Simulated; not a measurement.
Input for the unnamed code (plane-wave DFT, PAW):

```yaml
crystal:
  lattice:
    - [3.3346459046, 0.0, 0.0]
    - [0.0, 3.3346459046, 0.0]
    - [0.0, 0.0, 3.3346459046]
  atoms:
    - { symbol: Hf, position: [0.0, 0.0, 0.0] }
    - { symbol: Pt, position: [0.5, 0.5, 0.5] }
basis:
  ecutwfc: 420
kpoints:
  mp_grid: { grid: [8, 8, 8] }
  band_path:
    path:
      - [[0.0, 0.0, 0.0], [0.0, 0.5, 0.0], [0.5, 0.5, 0.0], [0.0, 0.0, 0.0], [0.5, 0.5, 0.5], [0.0, 0.5, 0.0]]
      - [[0.5, 0.5, 0.5], [0.5, 0.5, 0.0]]
    npoints: 4
hamiltonian:
  xc: hse06
scf:
  occupations: { method: gaussian, width: 0.1 }
output:
  forces: true
  stress: true
  eigenvalues: true
  populations: true
  dos: { projected: true, de: 0.02 }
  bader: false
  write_density: true
  write_potential: true
  elf: true
  volumetric_format: npy
```

Launched with
```bash
dft run input.yaml --threads 2 --pin off --max-ram 5120MiB --backend cpu --events-out ev --progress --plain --runs-dir out
```

Method: DFT HSE06, scalar-relativistic, plane waves, PAW in the unnamed code.

Part of what the program printed, abridged:

```
Warning: output.stress: scf.convergence.dr2_threshold = 1e-7 eV (the SCF's general default) is looser than the 2e-10 eV advised for a printed stress (1e-10 eV for each atom of the cell: 2). ...
Warning: output.stress: scf.exx.energy_threshold = 1e-6 eV is looser than the 2e-8 eV advised for a stress under a hybrid functional (1e-8 eV for each atom of the cell: 2). ...
Pseudopotentials: kind: paw
Pseudopotential: Hf, paw, valence charge 26, recommended cutoff 420 eV (normal)
Pseudopotential: Pt, paw, valence charge 18, recommended cutoff 420 eV (normal)
Functional definition: HSE06
Crystal: 2 atoms, lattice volume = 37.081 Å³
Basis set: ecut = 420 eV, 739 PW (Γ), exchange–correlation on 48×48×48 points (8 copies of the dense FFT grid, shifted against one another)
Bands: 27, of which v1, the nominal top of the filled ones, is band 22 counted from 1 (21 counted from 0)
Symmetry: 48 space group operations
Space group: Pm-3m (ITA 221), of the structure as read, at distance tolerance 3.3e-5 Å
k-points: 35 of 512
Initial density: superposition of atomic densities (neutral atoms: chi_scale 0, normalization atom), corrected by the library's trained network
Initial wavefunctions: pseudopotential atomic-orbital guess
Functional: x = pbe(κ = 0.804, μ = 0.21951497), c = pbe(β = 0.06672455), warm-up for x = pbe(κ = 0.804, μ = 0.21951497) + 0.25 (exact − pbe) at short range (hse, ω = 0.20786987 Å⁻¹), c = pbe(β = 0.06672455); HSE06 as pw.x's `hse` composes it (authors' and Libxc's form: `xc: wpbeh`)
SCF iter   1: F=—  HF=-28246.293367 eV  |F-HF|=—  |Δ(HF+E_count)|=         —  Δρ=4.98e-3  dr2=8.55e-3  ethr=1.77e-3  ⟨swp⟩=5.7  Hψ=3538  notcnv=0
SCF iter   2: F=—  HF=-28246.291750 eV  |F-HF|=—  |Δ(HF+E_count)|=   1.62e-3  Δρ=1.18e-3  dr2=1.80e-4  ethr=4.08e-7  ⟨swp⟩=3.8  Hψ=4329  notcnv=0
SCF iter   3: F=—  HF=-28246.291777 eV  |F-HF|=—  |Δ(HF+E_count)|=   2.66e-5  Δρ=4.89e-4  dr2=2.65e-5  ethr=4.08e-7  ⟨swp⟩=3.0  Hψ=1933  notcnv=0
SCF iter   4: F=—  HF=-28246.291792 eV  |F-HF|=—  |Δ(HF+E_count)|=   1.49e-5  Δρ=5.93e-5  dr2=9.12e-7  ethr=6.01e-8  ⟨swp⟩=3.1  Hψ=2068  notcnv=0
SCF iter   5: F=—  HF=-28246.291790 eV  |F-HF|=—  |Δ(HF+E_count)|=   1.54e-6  Δρ=2.10e-5  dr2=9.90e-8  ethr=2.07e-9  ⟨swp⟩=4.0  Hψ=2688  notcnv=0
SCF iter   6: F=—  HF=-28246.291790 eV  |F-HF|=—  |Δ(HF+E_count)|=   1.31e-8  Δρ=3.57e-6  dr2=4.48e-9  ethr=2.25e-10  ⟨swp⟩=3.5  Hψ=2055  notcnv=0
SCF iter   7: F=-28246.291790 eV  HF=-28246.291790 eV  |F-HF|=3.35e-10  |Δ(HF+E_count)|=   1.31e-9  Δρ=1.12e-6  dr2=4.18e-10  ethr=1.02e-11  ⟨swp⟩=3.2  Hψ=2208  notcnv=0
SCF 1 converged in 7 iterations: F = -28246.291790 eV  dr2 = 4.18e-10
Initial density: handed on by an earlier stage of this run
Initial wavefunctions: those handed on with the density
Functional: x = pbe(κ = 0.804, μ = 0.21951497) + 0.25 (exact − pbe) at short range (hse, ω = 0.20786987 Å⁻¹), c = pbe(β = 0.06672455); HSE06 as pw.x's `hse` composes it (authors' and Libxc's form: `xc: wpbeh`)
Exchange kernel: α = 0.2500, screened, ω = 0.2079 Å⁻¹, Wigner–Seitz truncation, v(0) = 1046.9044 eV·Å³, q-mesh 8×8×8, nearest image of the exchange supercell L = 26.68 Å, pair-density grid 18×18×18, without the augmentation charges, whose exchange is taken in its separable form by FFT convolution over the k-point mesh (sized by the pseudopotential files, 24×24×24 at the most), smooth part of the exact exchange by density-matrix convolution
Frozen-core exchange: fock
SCF iter   1: F=—  HF=-28248.941624 eV  |F-HF|=—  |Δ(HF+E_count)|=         —  Δρ=1.98e-2  dr2=3.20e-1  ethr=6.73e-4  ⟨swp⟩=3.0  Hψ=4019  notcnv=0
SCF iter   2: F=—  HF=-28248.892999 eV  |F-HF|=—  |Δ(HF+E_count)|=   4.86e-2  Δρ=2.34e-2  dr2=3.58e-1  ethr=6.61e-4  ⟨swp⟩=3.5  Hψ=2579  notcnv=0
SCF iter   3: F=—  HF=-28248.830340 eV  |F-HF|=—  |Δ(HF+E_count)|=   6.27e-2  Δρ=4.88e-3  dr2=1.77e-2  ethr=6.61e-4  ⟨swp⟩=3.1  Hψ=2213  notcnv=0
SCF iter   4: F=—  HF=-28248.844773 eV  |F-HF|=—  |Δ(HF+E_count)|=   1.44e-2  Δρ=2.89e-3  dr2=5.59e-3  ethr=3.39e-5  ⟨swp⟩=3.0  Hψ=2029  notcnv=0
SCF iter   5: F=—  HF=-28248.843065 eV  |F-HF|=—  |Δ(HF+E_count)|=   1.71e-3  Δρ=8.77e-4  dr2=1.72e-4  ethr=1.17e-5  ⟨swp⟩=3.0  Hψ=1890  notcnv=0
SCF iter   6: F=—  HF=-28248.843549 eV  |F-HF|=—  |Δ(HF+E_count)|=   4.84e-4  Δρ=7.36e-4  dr2=3.17e-4  ethr=2.22e-7  ⟨swp⟩=4.1  Hψ=2672  notcnv=0
SCF iter   7: F=-28248.843482 eV  HF=-28248.843488 eV  |F-HF|=5.57e-6  |Δ(HF+E_count)|=   6.09e-5  Δρ=1.71e-4  dr2=1.01e-5  ethr=2.22e-7  ⟨swp⟩=3.1  Hψ=1981  notcnv=0
SCF 2 stopped early in 7 iterations: F = -28248.843482 eV  dr2 = 1.01e-5
hybrid outer 1: dexx = +1.800e-2 eV, tail = 1.09e-3 eV
Exchange kernel: α = 0.2500, screened, ω = 0.2079 Å⁻¹, Wigner–Seitz truncation, v(0) = 1046.9044 eV·Å³, q-mesh 8×8×8, nearest image of the exchange supercell L = 26.68 Å, pair-density grid 18×18×18, without the augmentation charges, whose exchange is taken in its separable form by FFT convolution over the k-point mesh (sized by the pseudopotential files, 24×24×24 at the most), smooth part of the exact exchange by density-matrix convolution
Frozen-core exchange: fock
SCF iter   1: F=—  HF=-28248.842999 eV  |F-HF|=—  |Δ(HF+E_count)|=         —  Δρ=1.99e-4  dr2=1.64e-5  ethr=1.24e-5  ⟨swp⟩=2.3  Hψ=1901  notcnv=0
SCF iter   2: F=—  HF=-28248.842997 eV  |F-HF|=—  |Δ(HF+E_count)|=   2.39e-6  Δρ=5.45e-5  dr2=6.32e-7  ethr=3.63e-8  ⟨swp⟩=3.5  Hψ=2294  notcnv=0
SCF iter   3: F=—  HF=-28248.842999 eV  |F-HF|=—  |Δ(HF+E_count)|=   1.92e-6  Δρ=1.66e-5  dr2=1.31e-7  ethr=7.44e-10  ⟨swp⟩=4.0  Hψ=2944  notcnv=0
SCF iter   4: F=-28248.842999 eV  HF=-28248.842999 eV  |F-HF|=8.73e-10  |Δ(HF+E_count)|=   8.26e-8  Δρ=2.17e-6  dr2=3.88e-9  ethr=2.24e-10  ⟨swp⟩=3.0  Hψ=2135  notcnv=0
SCF 3 converged in 4 iterations: F = -28248.842999 eV  dr2 = 3.88e-9
  Residual-converged pass: ⟨swp⟩=3.0  Hψ=2034  notcnv=0  max |occ|·‖R‖ = 2.4e-6 eV (tolerance 2.4e-6 eV) dr2=3.95e-9  dr2_onsite=1.45e-9  max |Δocc| = 2.2e-12
hybrid outer 2: dexx = +2.206e-6 eV, tail = 2.34e-7 eV, Δε = 8.44e-3 eV (about 4.09e-4 eV left of the loop's levels)
Exchange kernel: α = 0.2500, screened, ω = 0.2079 Å⁻¹, Wigner–Seitz truncation, v(0) = 1046.9044 eV·Å³, q-mesh 8×8×8, nearest image of the exchange supercell L = 26.68 Å, pair-density grid 18×18×18, without the augmentation charges, whose exchange is taken in its separable form by FFT convolution over the k-point mesh (sized by the pseudopotential files, 24×24×24 at the most), smooth part of the exact exchange by density-matrix convolution
Frozen-core exchange: fock
SCF iter   1: F=—  HF=-28248.842999 eV  |F-HF|=—  |Δ(HF+E_count)|=         —  Δρ=5.18e-6  dr2=3.27e-9  ethr=2.66e-9  ⟨swp⟩=4.3  Hψ=2129  notcnv=0
SCF iter   2: F=-28248.842999 eV  HF=-28248.842999 eV  |F-HF|=4.98e-10  |Δ(HF+E_count)|=  4.62e-10  Δρ=1.69e-6  dr2=7.52e-10  ethr=7.06e-12  ⟨swp⟩=3.7  Hψ=2129  notcnv=0
SCF 4 converged in 2 iterations: F = -28248.842999 eV  dr2 = 7.52e-10
  Residual-converged pass: ⟨swp⟩=2.9  Hψ=1800  notcnv=0  max |occ|·‖R‖ = 2.4e-6 eV (tolerance 2.4e-6 eV) dr2=7.51e-10  dr2_onsite=8.22e-11  max |Δocc| = 1.7e-13
hybrid outer 3: dexx = +1.676e-9 eV, tail = 1.85e-9 eV, Δε = 2.52e-4 eV (about 5.24e-5 eV left of the loop's levels), ΔF = 7.78e-29 eV/Å (tail 7.12e-29)
hybrid SCF converged: 3 outer / 13 inner (+7 warm-up), last move |dexx| = 1.68e-9 eV, tail = 1.85e-9 eV
Stability not checked: this state was not tested for a lower state beside it, because the functional holds exact exchange (a hybrid, or Hartree-Fock), whose exchange loop this test does not read (fock_operator; see scf.lower_state_search)
Free energy (F): -28248.842999 eV
Frozen-core exchange: fock
Harris-Foulkes:  -28248.842999 eV  (|F-HF|=4.98e-10)
Internal energy: -28248.840147 eV  (E = F + TS)
E sigma→0 (E₀):  -28248.841573 eV
Entropy (-TS):   -0.002852 eV (-1.426 meV/atom)
Fermi energy:    21.876111 eV
--- Per-component energies (eV) ---
  E_band       = -205.329975
  E_kinetic    = 1056.517838
  E_local      = -6461.602024  (includes V_loc(G=0)·N_el)
  E_nonlocal   = -1059.156275
  E_hartree    = 2894.575598
  E_xc         = -445.146152
  E_vxc        = -449.346472  (∫ρ·V_xc dr)
  E_exx        = -178.435636  (= α·E_x^exact, valence–valence)
  E_paw        = -16308.074505  (= ΣΔE_a)
  E_vpaw       = 1275.976859  (= ΣTr[D̂ρ^β])
  E_aug_tail   = 0.000197  (compensation charges beyond the density's cutoff)
  E_ewald      = -7746.643417
  E_core_change = -0.875771  (= ΣΔE_core)
  E_smearing   = -0.002852  (= −TS)
--- Forces (eV/Å), atoms counted from 1 ---
  atom   1  Hf     0.00000000     0.00000000     0.00000000
  atom   2  Pt     0.00000000     0.00000000     0.00000000
--- Stress (GPa, compression-positive) ---
       -1.990664       0.000000       0.000000
        0.000000      -1.990664       0.000000
        0.000000       0.000000      -1.990664
  P = ⅓ Tr σ = -1.9907 GPa (-19.907 kbar)
--- Band table (eV; the first three rows and the last of 35) ---
  k-point 0: bands = ["-81.2337", "-44.5462", "-34.1413", "-34.1413", "-34.1413", "-11.6418", "-11.6418", "-11.6418", "5.5140", "5.5140", "5.5140", "5.5189", "5.5189", "5.5189", "5.5380", "11.6459", "15.3101", "15.3101", "18.0112", "18.0112", "18.0112", "23.4154", "23.4154", "27.0805", "27.0805", "27.0805", "29.1518"]
  k-point 1: bands = ["-81.2337", "-44.5445", "-34.1455", "-34.1408", "-34.1408", "-11.6916", "-11.6399", "-11.6399", "5.5120", "5.5148", "5.5149", "5.5149", "5.5199", "5.5199", "5.5364", "11.9938", "15.4475", "15.5178", "17.9633", "17.9633", "18.0829", "23.0925", "23.4287", "25.8383", "25.8383", "26.8971", "28.0047"]
  k-point 2: bands = ["-81.2335", "-44.5405", "-34.1554", "-34.1396", "-34.1396", "-11.8099", "-11.6351", "-11.6351", "5.5051", "5.5073", "5.5147", "5.5147", "5.5248", "5.5248", "5.5326", "12.9765", "15.8213", "16.0188", "17.8579", "17.8579", "18.2647", "22.2934", "22.8571", "24.3510", "24.3510", "26.4567", "26.7943"]
  k-point 34: bands = ["-81.2323", "-44.5099", "-34.1687", "-34.1687", "-34.1687", "-11.8881", "-11.8881", "-11.8881", "5.5075", "5.5075", "5.5075", "5.5176", "5.5311", "5.5311", "5.5311", "16.6108", "16.6108", "16.6108", "19.0820", "19.0820", "19.0820", "19.4387", "19.4387", "24.6085", "27.9119", "27.9119", "29.9548"]
--- Löwdin populations: 2 sites ---
  site symbol q [e]
     0     Hf     25.7580
     1     Pt     17.9430
  spilling = 0.006793 (of n_electrons = 44.000000)
```

The calculation finished and met its thresholds.

It took 10 min on 2 threads of Arm Neoverse V1, with other jobs on the host, peak memory 3.4 GiB.

Spin–orbit coupling is left out, which can shift energies with elements as heavy as these.